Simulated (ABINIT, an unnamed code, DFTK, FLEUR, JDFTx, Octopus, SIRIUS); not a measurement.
## MnSe: 8 runs at one level of theory

```
Se Mn
1.0
     0.00000    2.91000    2.91000
     2.91000    0.00000    2.91000
     2.91000    2.91000    0.00000
Se Mn
1 1
Direct
  0.75000 0.75000 0.75000
  0.00000 0.00000 0.00000
```

Alike in all runs: task single point; functional PBEsol; k mesh 8 × 8 × 8; occupations fermi-dirac, width 0.05 eV; collinear spin, ferromagnetic start; no spin-orbit coupling. Pressure is positive in compression and, in plane waves, holds the error of the finite cutoff.

| program and potentials | plane-wave cutoff (eV) | notes | band gap (eV) | pressure (GPa) | net moment per atom (μB) |
| --- | --- | --- | --- | --- | --- |
| unnamed code, all-electron LAPW, scalar-relativistic | - | - | no gap | -0.30 | 2.44 |
| DFTK, PseudoDojo SR PBEsol 0.4.1 standard (PBEsol) | 1306 | - | no gap | -0.04 | 2.45 |
| JDFTx, PseudoDojo-SR-PBEsol-0.4.1-standard with smoothed tails | 1306 | - | no gap | -0.04 | 2.45 |
| SIRIUS, PseudoDojo 0.4.1 PBEsol standard (scalar relativistic) | 1307 | - | no gap | -0.04 | 2.45 |
| Octopus, pseudodojo_pbesol (PseudoDojo 0.4, PBEsol) | - | - | no gap | - | 2.45 |
| FLEUR, all-electron, FLAPW | - | - | no gap | - | 2.44 |
| ABINIT, PseudoDojo NC SR PBEsol v0.4.1 standard | 1306 | - | no gap | -0.04 | 2.45 |
| SIRIUS, all-electron FP-LAPW, apw+lo standard | - | - | ? | - | ? |

Task: Estimate from the other rows what the run with SIRIUS, all-electron FP-LAPW, apw+lo standard gave.

Result: No band gap; net moment per atom 2.43 μB. The other rows, which needn't bracket it: pressure -0.30 to -0.04; net moment per atom 2.44 to 2.45.

Timing (inputs of 2 atoms), wall time: PBEsol single point in the unnamed code, 22 s on 2 threads. Time covers all that its run computed. The hosts were shared, and the unnamed code was a development build.
